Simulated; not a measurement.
Gradients in TiGe₂ at several cell volumes

Reference cell: a COD entry whose atoms were relaxed with PBE, the cell held.

Space group Fddd:1 (No. 70); a = 5.0300, b = 8.5940, c = 8.8640 Å.

```
site  Wyckoff  site symmetry       x       y       z
  Ti       8a            222  0.0000  0.0000  0.0000
  Ge      16g            ..2  0.5000  0.5000  0.6700
```

One atom of each set is listed; the run and its k-mesh use a cell of 6 atoms with edges of 6.17, 5.10, 4.98 Å.

Level of theory: DFT, PBE, plane waves and PAW, scalar-relativistic, 420 eV cutoff, Γ-centred 12×12×12 k-points, Fermi–Dirac smearing 0.05 eV.

The cell is scaled uniformly, and the ions relax again at each size.

Q: How do the gradients (10²¹ V/m²) respond?

A: 

```json
{"V/V₀": "0.94", "Ti V_zz (η)": "-3.46 (0.67)", "Ge V_zz (η)": "-12.05 (0.23)"}
{"V/V₀": "0.96", "Ti V_zz (η)": "-3.42 (0.68)", "Ge V_zz (η)": "-12.02 (0.24)"}
{"V/V₀": "0.98", "Ti V_zz (η)": "-3.37 (0.67)", "Ge V_zz (η)": "-12.00 (0.25)"}
{"V/V₀": "1.00", "Ti V_zz (η)": "-3.33 (0.66)", "Ge V_zz (η)": "-11.97 (0.26)"}
{"V/V₀": "1.02", "Ti V_zz (η)": "-3.26 (0.67)", "Ge V_zz (η)": "-11.94 (0.26)"}
{"V/V₀": "1.04", "Ti V_zz (η)": "-3.23 (0.67)", "Ge V_zz (η)": "-11.95 (0.27)"}
{"V/V₀": "1.06", "Ti V_zz (η)": "-3.20 (0.67)", "Ge V_zz (η)": "-11.96 (0.28)"}
```

Logarithmic slopes d ln|V_zz|/d ln V over the series, for the sites that change steadily: Ti -0.7. Point charges on a uniformly scaled lattice would give −1; atoms that shift within the cell as it changes, and charge that moves in the bonds, make the difference.

At this cell the PBE pressure is 2.9 GPa (principal stresses up to 8 GPa in size), so it isn't the equilibrium cell of PBE. With no gap above 0.1 eV, as in a metal, the gradients converge slowly in k; expect changes of a tenth or more on a denser mesh.

Run times: 7 timed runs behind this (inputs of 6 atoms) needed 1.9 to 2.6 min of wall time each (median 2.2 min), on one thread of Intel Xeon Platinum 8488C (Sapphire Rapids). Launch command: `dft run input.yaml --threads 1 --pin off --max-ram 3072MiB --backend cpu --events-out ev --progress --plain --runs-dir out`. The hosts were shared with other jobs. The program was a development build.
